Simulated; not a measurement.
The calculation used an electronic-structure code, DFT PBE, scalar-relativistic, plane waves, PAW. Settings: cutoff 420 eV, Γ-centred meshes spaced at most about 0.3 Å⁻¹, and about 0.25 Å⁻¹ or finer for metals (2π included), Gaussian smearing. No spin polarisation.

All energies are static (0 K, no zero-point motion).

Two relaxed structures of NaGa4:

A. Space group P6_3/mmc (No. 194), hexagonal, a = 6.613 Å, c = 5.804 Å. Na has 12 Ga at 3.29–3.33 Å; around Ga on a site of symmetry mm2 lie 4 Ga at 2.69 Å and 4 Na at 3.29–3.33 Å; Ga on a site of symmetry -3m is surrounded by 6 Ga at 2.69 Å and 2 Ga at 2.90 Å.

B. Space group I4/mmm (No. 139), tetragonal, a = 4.273 Å, c = 11.336 Å. Na is surrounded by 8 Ga at 3.27 Å and 8 Ga at 3.55 Å; Ga on a site of symmetry 4mm is surrounded by 5 Ga at 2.51–2.66 Å and 4 Na at 3.27 Å; around Ga on a site of symmetry -4m2 lie 4 Ga at 2.66 Å, 4 Ga at 3.02 Å and 4 Na at 3.55 Å.

Question: Which would you expect to be lower, and how large is the difference?

Answer: B is lower, by 154 meV/atom. A has space group P6_3/mmc (No. 194), 22.0 Å³/atom and no gap on its mesh; B has space group I4/mmm (No. 139), 20.7 Å³/atom and no gap. Counting all near atoms (those within 1.25 times the shortest distance at each site; a plus sign parts nearer from farther groups; a slash parts the counts of unlike sites), A has Na 12+6, Ga 4+4/8 and B has Na 16, Ga 5/4+4. The denser one is the lower, and pressure would at first widen the difference. Origin: A, invented; B, reached from a cell as deposited in COD, among other starts.

Cells relaxed within their symmetry can be saddle points.
